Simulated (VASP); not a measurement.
# Cr: local potentials

Cr, Im-3m (no. 229), 1 atom in the cell. R2SCAN, local potentials; PAW potentials Cr_pv (PBE set).

## Input

INCAR.step1:
```
SYSTEM = Cr
PREC = Accurate
ENCUT = 700
EDIFF = 1E-6
ISMEAR = 0
SIGMA = 0.05
LASPH = .True.
LREAL = .False.
ALGO = Normal
NELM = 120
LWAVE = .True.
LCHARG = .False.
NBANDS = 16
KPAR = 2
METAGGA = R2SCAN
LMIXTAU = .True.
ISPIN = 2
MAGMOM = 3
LMAXMIX = 4
LVHAR = .True.
```

INCAR.step2, as INCAR.step1 but for:
```
- LWAVE = .True.
- LVHAR = .True.
+ ISTART = 1
+ LWAVE = .False.
+ LVTOT = .True.
```

KPOINTS:
```
Automatic mesh
0
Gamma
  13 13 13
  0 0 0
```

POSCAR:
```
Cr
1.0
   -1.4844496776      1.4844496776      1.4844496776
    1.4844496776     -1.4844496776      1.4844496776
    1.4844496776      1.4844496776     -1.4844496776
Cr
1
Direct
    0.0000000000      0.0000000000      0.0000000000
```

Commands (each step's output is kept before the next begins):
```
cat potpaw_PBE.64/Cr_pv/POTCAR > POTCAR
cp INCAR.step1 INCAR
mpirun -np 2 vasp_std > vasp.out
mv LOCPOT LOCPOT.hartree
cp INCAR.step2 INCAR
mpirun -np 2 vasp_std > vasp.out
mv LOCPOT LOCPOT.total
```

## Result

- Top filled level over the potential at the emptiest point (eV): -1.95
- Mean exchange-correlation potential (eV): -14.19
- Exchange-correlation potential at the emptiest point (eV): -11.33

Limits: the top filled level is the valence top on the mesh where the run has a gap and the Fermi level where it has none, and both move with the k mesh; with a meta-GGA the file holds only the multiplicative part of the exchange-correlation potential.

VASP 6.6.1 took 73 s on 2 cores (Intel Xeon Platinum 8375C @ 2.90GHz (Ice Lake)), a shared host.
